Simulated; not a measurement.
## Run, Na4I2O

input.yaml

```yaml
crystal:
  lattice:
    - [0.0, 4.692727, 0.0]
    - [4.692727, 0.0, 0.0]
    - [2.346363, 2.346363, -8.036934]
  atoms:
    - { symbol: I, position: [0.357, 0.357, 0.286] }
    - { symbol: I, position: [0.643, 0.643, 0.714] }
    - { symbol: Na, position: [0.155, 0.155, 0.69] }
    - { symbol: Na, position: [0.845, 0.845, 0.31] }
    - { symbol: Na, position: [0.5, 0.0, 0.0] }
    - { symbol: Na, position: [0.0, 0.5, 0.0] }
    - { symbol: O, position: [0.0, 0.0, 0.0] }
  symmetry: { tolerance: 0.0003 }
kpoints:
  mp_grid: { grid: [6, 6, 6], shift: [0, 0, 0] }
  band_path:
    path:
      - [0.0, 0.0, 0.0]
      - [0.5, 0.5, 0.5]
      - [0.5, 0.5, 0.25]
      - [0.0, 0.5, 0.0]
      - [0.0, 0.0, 0.0]
      - [0.0, 0.0, -0.5]
      - [0.0, 0.4573833, -0.27130835]
      - [0.0, 0.5426167, 0.27130835]
      - [0.0, 0.0, 0.0]
      - [0.5, 0.5, 0.5]
      - [0.4573833, 0.5426167, 0.5]
    npoints: 6
magnetization:
  spin_polarized: false
scf:
  occupations: { method: fermi_dirac }
  lower_state_search: "off"
  max_iter: 200
hamiltonian:
  pseudopotentials: { kind: paw }
  xc: pbe
basis:
  ecutwfc: 420
  fft_grid_basis: typed
output:
  forces: true
  stress: true
  eigenvalues: true
  bader: true
  populations: true
  elf: true
  write_potential: true
  volumetric_format: npy
  dos:
    e_range: [-12, 8]
    de: 0.05
    projected: { site_lists: { I: [I], Na: [Na], O: [O] } }
checkpoint:
  read: saved_state
```

The run starts from an earlier solution of this cell. 

Parts of the output:

```
Pseudopotentials: kind: paw
Pseudopotential: I, paw, valence charge 17, recommended cutoff 420 eV (normal), I.paw
Pseudopotential: Na, paw, valence charge 9, recommended cutoff 420 eV (normal), Na.paw
Pseudopotential: O, paw, valence charge 6, recommended cutoff 420 eV (normal), O.paw
Functional definition: PBE
  exchange = pbe_x(kappa = kappa, mu = beta*pi^2/3)
  correlation = pbe_c(beta = beta)
Crystal: 7 atoms, lattice volume = 176.987 Å³
Basis set: ecut = 420 eV, 3435 PW (Γ), exchange–correlation on 64×64×120 points (8 copies of the dense FFT grid, shifted against one another)
Bands: 46, of which v1, the nominal top of the filled ones, is band 38 counted from 1 (37 counted from 0)
Symmetry: 16 space group operations
Space group: I4/mmm (ITA 139), of the structure as read, at distance tolerance 1.7e-3 Å
k-points: 30 of 216
Initial density: read from a saved state, or passed on in memory by an earlier SCF of this step, an earlier step, the calling program or the single point that the run made first
Functional: x = pbe(κ = 0.804, μ = 0.2195), c = pbe(β = 0.0667)
Free energy (F): -21545.2005 eV
Harris-Foulkes:  -21545.2005 eV  (|F-HF|=1.98e-8)
Internal energy: -21545.2005 eV  (E = F + TS)
E sigma→0 (E₀):  -21545.2005 eV
Entropy (-TS):    0.0000 eV (-0.003 meV/atom)
Fermi energy:    5.7264 eV
--- Per-component energies (eV) ---
  E_band       = -1625.9671
  E_kinetic    = 1035.8904
  E_local      = -9585.7755  (includes V_loc(G=0)·N_el)
  E_nonlocal   = 328.4068
  E_hartree    = 4090.0207
  E_xc         = -487.9268
  E_vxc        = -554.4454  (∫ρ·V_xc dr)
  E_paw        = -10844.1270  (= ΣΔE_a)
  E_vpaw       = -1030.0887  (= ΣTr[D̂ρ^β])
  E_aug_tail   = 0.0023  (compensation charges beyond the density's cutoff)
  E_ewald      = -6081.6914
  E_smearing   =  0.0000  (= −TS)
--- Forces (eV/Å), atoms counted from 1 ---
  atom   1  I      0.0000     0.0000    -0.3941
  atom   2  I      0.0000     0.0000     0.3941
  atom   3  Na     0.0000     0.0000    -0.4889
  atom   4  Na     0.0000     0.0000     0.4889
  atom   5  Na     0.0000     0.0000     0.0000
  atom   6  Na     0.0000     0.0000     0.0000
  atom   7  O      0.0000     0.0000     0.0000
--- Stress (GPa, compression-positive) ---
        0.2899       0.0000       0.0000
        0.0000       0.2899       0.0000
        0.0000       0.0000      -0.7390
  P = ⅓ Tr σ = -0.0531 GPa (-0.531 kbar)
--- Löwdin populations: 7 sites ---
  site symbol       q [e]
     0      I     17.5385
     1      I     17.5385
     2     Na      8.3565
     3     Na      8.3565
     4     Na      8.3512
     5     Na      8.3512
     6      O      7.2603
  spilling = 0.0033 (of n_electrons = 76.0000)
```

Origin: a database entry at a rescaled volume.

The run behind this (7 atoms in its input) took 41 s of wall time on one thread (processor not recorded). The program was a development build.
